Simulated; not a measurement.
In2O3 and a variant

Base: a COD entry whose atoms were relaxed with PBE, the cell held.

```yaml
crystal:
  lattice:
    - [2.74350, 1.58396, 4.83667]
    - [-2.74350, 1.58396, 4.83667]
    - [0.00000, -3.16792, 4.83667]
  atoms:
    - { symbol: In, position: [0.35792, 0.35792, 0.35792] }
    - { symbol: In, position: [0.14208, 0.14208, 0.14208] }
    - { symbol: In, position: [0.64208, 0.64208, 0.64208] }
    - { symbol: In, position: [0.85792, 0.85792, 0.85792] }
    - { symbol: O, position: [0.54592, 0.95408, 0.25000] }
    - { symbol: O, position: [0.25000, 0.54592, 0.95408] }
    - { symbol: O, position: [0.95408, 0.25000, 0.54592] }
    - { symbol: O, position: [0.45408, 0.04592, 0.75000] }
    - { symbol: O, position: [0.75000, 0.45408, 0.04592] }
    - { symbol: O, position: [0.04592, 0.75000, 0.45408] }
```

Atom numbers follow the list; atoms alike are taken as one site, whose name carries the number of the first.

Method: Kohn–Sham DFT, PBE, plane waves and PAW, scalar-relativistic, 420 eV cutoff, Γ-centred 7×7×7 k-points, Fermi–Dirac smearing 0.02 eV.

Question: Variant: z compressed by 1 %, ions relaxed. What happens to the gradients (10²¹ V/m²)?

Answer: 

| site | atoms | V_zz base | η base | V_zz variant | η variant |
| --- | --- | --- | --- | --- | --- |
| In | 1, 2, 3, 4 | 4.81 | 0.00 | 5.34 | 0.00 |
| O | 5, 6, 7, 8, 9, … | -4.41 | 0.56 | -4.35 | 0.51 |

The largest change of V_zz is on In, from 4.81 to 5.34. In per cent, |V_zz| changes by +11 on In, -1 on O (all sites that start above 0.5).

Without spin–orbit coupling (the program notes it for In) the gradients can shift by some per cent, and by up to a factor of two, as the program warns.
For the base: At this cell the PBE pressure is 8 GPa, so with PBE the cell would grow if it were relaxed.
For the variant: At this changed cell the PBE pressure is 10 GPa.

Cost: two timed runs behind this (inputs of 10 atoms) took 12 s of wall time each, on 4 threads of Arm Neoverse V2. Launch command: `dft run input.yaml --threads 4 --pin off --max-ram 8192MiB --backend cpu --events-out ev --progress --plain --runs-dir out`. The hosts were shared with other jobs. The program was a development build.
